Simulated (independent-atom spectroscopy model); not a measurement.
# Simulated characterisation of MoRh₃

Density 11.985 g/cm³ (from a cell in the Crystallography Open Database); formula mass 405 g/mol; mass fractions Mo 23.7 %, Rh 76.3 %.

**Photon attenuation.** Computed as the mass-weighted sum of elemental attenuation coefficients from the Elam tables.

| hν (keV) | μ/ρ (cm²/g) | half-value layer (mm) | photo (%) | coherent (%) | incoherent (%) |
| --- | --- | --- | --- | --- | --- |
| 1.97 | 1196 | 0.000483 | 99.5 | 0.5 | 0.0 |
| 5 | 631.7 | 0.000916 | 99.3 | 0.7 | 0.0 |
| 5.68 | 453.0 | 0.00128 | 99.1 | 0.9 | 0.0 |
| 8.048 | 180.3 | 0.00321 | 98.3 | 1.6 | 0.0 |
| 15 | 33.60 | 0.0172 | 95.1 | 4.6 | 0.2 |
| 40 | 14.84 | 0.0390 | 96.6 | 2.6 | 0.8 |
| 50 | 8.114 | 0.0713 | 95.1 | 3.4 | 1.5 |
| 59.54 | 5.045 | 0.115 | 93.5 | 4.1 | 2.4 |
| 356 | 0.1211 | 4.78 | 22.6 | 6.6 | 70.8 |
| 444 | 0.09934 | 5.82 | 15.3 | 5.2 | 79.5 |

**Electron-excited X-ray lines.** Line intensities are computed for a thin foil, without absorption or detector efficiency. Only a fixed set of main lines is modelled (Kα, Kβ; from Sc Lℓ, Lη, Lα, Lβ1-4,6,15, Lγ1-3; from Gd Mα and Mβ, which are rough), and Siegbahn partners within 80 eV are merged at their weighted mean. Lines under 0.5 % are left out.

Conditions: 80 keV beam, spectrum up to 20 keV.

Peaks as energy (keV) (assignment, relative intensity): 2.016 (Mo Lℓ, 1.3), 2.293 (Mo Lα1,2, 34.7), 2.377 (Rh Lℓ, 3.7), 2.395 (Mo Lβ1, 12.5), 2.467 (Mo Lβ3,4, 2.7), 2.518 (Mo Lβ2,15, 1.2), 2.519 (Rh Lη, 1.1), 2.696 (Rh Lα1,2, 100.0), 2.834 (Rh Lβ1, 36.2), 2.906 (Rh Lβ3,4, 8.4), 2.923 (Rh Lβ6, 0.69), 3.001 (Rh Lβ2,15, 6.7), 3.144 (Rh Lγ1, 2.5), 3.364 (Rh Lγ2,3, 1.4), 17.374 (Mo Kα2, 3.6), 17.479 (Mo Kα1, 6.9), 19.601 (Mo Kβ1,3, 1.8).

**Photoelectron survey.** Simulated survey. Each area is atoms × Dirac-Hartree-Slater cross section × dipole angular factor (unpolarised light) × TPP-2M mean free path, with flat transmission and tabulated elemental binding energies, so there are no chemical shifts. The TPP-2M gap parameter is set to 0, which shortens the paths if the solid is an insulator. At this photon energy non-dipole terms are ignored and TPP-2M is extrapolated. Listed are full shells bound by more than 14 eV, with kinetic energy above 150 eV and area above 1 % of the strongest (a doublet is listed only if both partners pass the cuts on binding and kinetic energy, and then whole if its stronger partner passes 1 %); Auger lines and the 2s levels of N, O and F are left out, and shallow levels are bands in real solids.

Conditions: photon energy 2984.3 eV, 54.7° between source and analyser.

```
binding energy (eV)  assignment  relative intensity
               35.5    Mo 4p3/2                 4.2
               37.6    Mo 4p1/2                 2.2
               47.3    Rh 4p3/2                17.6
               50.5    Rh 4p1/2                 9.5
               63.2       Mo 4s                 2.7
               81.4       Rh 4s                10.5
              227.9    Mo 3d5/2                12.3
              231.1    Mo 3d3/2                 8.6
              307.2    Rh 3d5/2                57.1
              311.9    Rh 3d3/2                39.9
              394.0    Mo 3p3/2                26.8
              411.6    Mo 3p1/2                14.2
              496.5    Rh 3p3/2               100.0
              506.3       Mo 3s                13.7
              521.3    Rh 3p1/2                52.8
              628.1       Rh 3s                46.9
             2520.0    Mo 2p3/2                62.2
             2625.0    Mo 2p1/2                28.2
```

**Core-loss edges.** Calculated core-loss signals from Born partial cross sections, each subshell integrated from its own tabulated edge; fine structure, white lines and giant resonances are missing. Listed are K, p, d and f edges from 35 to 3200 eV; where a pair is split by more than 0.35 of the window only the lower edge is given, and overlap of windows is ignored.

Conditions: 300 keV beam, collection semi-angle 10 mrad, window 200 eV.

```tsv
edge (eV)	assignment	relative intensity	cross section (b)
36	Mo N2,3	56.2	107000
47	Rh N2,3	100.0	63400
228	Mo M4,5	22.5	42900
307	Rh M4,5	44.6	28300
394	Mo M2,3	2.4	4540
496	Rh M2,3	4.9	3090
2520	Mo L3	0.054	103
3004	Rh L3	0.094	59.6
```
